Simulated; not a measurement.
# Relaxing Ba2N

Level of theory: DFT PBE, scalar-relativistic, plane waves, PAW.

The start is a database structure of Ba2N, space group R-3m (No. 166).

Input of the last, converged step (default PAW datasets):

```yaml
crystal:
  lattice:
    - [1.9953990947, 1.1520442045, 7.35967]
    - [-1.9953990947, 1.1520442045, 7.35967]
    - [0.0, -2.3040884089, 7.35967]
  atoms:
    - { symbol: Ba, position: [0.2669, 0.2669, 0.2669] }
    - { symbol: Ba, position: [0.7331, 0.7331, 0.7331] }
    - { symbol: "N", position: [0.0, 0.0, 0.0] }
basis:
  ecutwfc: 420
kpoints:
  mp_grid: { grid: [12, 12, 12] }
hamiltonian:
  xc: pbe
scf:
  occupations: { method: gaussian, width: 0.1 }
output:
  forces: true
  stress: true
  eigenvalues: true
  write_density: true
  write_potential: true
  elf: true
  volumetric_format: npy
relax:
  adjacent_minimum: "off"
  f_tol: 0.01
  max_steps: 80
  cell: { stress_tol: 0.05 }
```

Launched as:

```bash
dft run input.yaml --threads 1 --pin off --max-ram 2560MiB --backend cpu --events-out ev --progress --plain --runs-dir out
```

The run took 110 s on 1 thread of Intel(R) Xeon(R) Platinum 8488C (Sapphire Rapids) (shared host), peak memory 0.64 GiB.

End of the output:

```
SCF converged after 6 iterations
Free energy (F): -12284.411808 eV
Harris-Foulkes:  -12284.411808 eV  (|F-HF|=1.82e-12)
Internal energy: -12284.399315 eV  (E = F + TS)
E sigma→0 (E₀):  -12284.405561 eV
Entropy (-TS):   -0.012493 eV (-4.164 meV/atom)
Fermi energy:    7.764094 eV
--- Per-component energies (eV) ---
  E_band       = -115.260120
  E_kinetic    = 465.427292
  E_local      = -1258.928547  (includes V_loc(G=0)·N_el)
  E_nonlocal   = 160.344091
  E_hartree    = 477.944240
  E_xc         = -396.632853
  E_vxc        = -348.239100  (∫ρ·V_xc dr)
  E_paw        = -10578.295756  (= ΣΔE_a)
  E_vpaw       = -89.752475  (= ΣTr[D̂ρ^β])
  E_aug_tail   = 0.000085  (compensation charges beyond the density's cutoff)
  E_ewald      = -1154.257868
  E_smearing   = -0.012493  (= −TS)
  E_closure    = 0.000000  (closes the sum)
  Σ components = -12284.411808   (vs F -12284.411808, Δ=0.00e0)
--- Forces (eV/Å), atoms counted from 1 ---
  atom   1  Ba     0.00000000     0.00000000    -0.00191425
  atom   2  Ba     0.00000000     0.00000000     0.00191425
  atom   3  N      0.00000000     0.00000000     0.00000000
  max |Σ_I F_I| component: 1.16e-18 eV/Å
--- Stress (GPa, compression-positive) ---
        0.000040       0.000000       0.000000
        0.000000       0.000040       0.000000
        0.000000       0.000000      -0.015446
  P = ⅓ Tr σ = -0.0051 GPa (-0.051 kbar)
--- Relaxed structure (6 steps of the walk, 5 accepted, 2 SCFs on fresh bases) ---
  F+E_penalty+E_count = -12284.41180800 eV   max|allowed force component| = 1.914e-3 eV/Å   (the final SCF, on the basis selected at the relaxed cell)
  cell:  # Å, volume = 106.4131 Å³
    - [2.010373, 1.160689, 7.600658]
    - [-2.010373, 1.160689, 7.600658]
    - [0.000000, -2.321378, 7.600658]
  atoms:
    - { symbol: Ba, position: [0.267925, 0.267925, 0.267925] }
    - { symbol: Ba, position: [0.732075, 0.732075, 0.732075] }
    - { symbol: N, position: [0.000000, 0.000000, 0.000000] }
```

Absolute energies hang on the potentials; compare differences alone.

The result has space group R-3m (No. 166). Ba is coordinated by 3 N at 2.76 Å; around N lie 6 Ba at 2.76 Å.

Against the elements it lies at -0.44 eV/atom. The zero of energy is the elements' standard structures at the same level (N₂ as a molecule); no fitted shifts are applied.

The k mesh leaves about 4 meV/atom of noise in metals.

A structure relaxed within its symmetry needn't be a true minimum.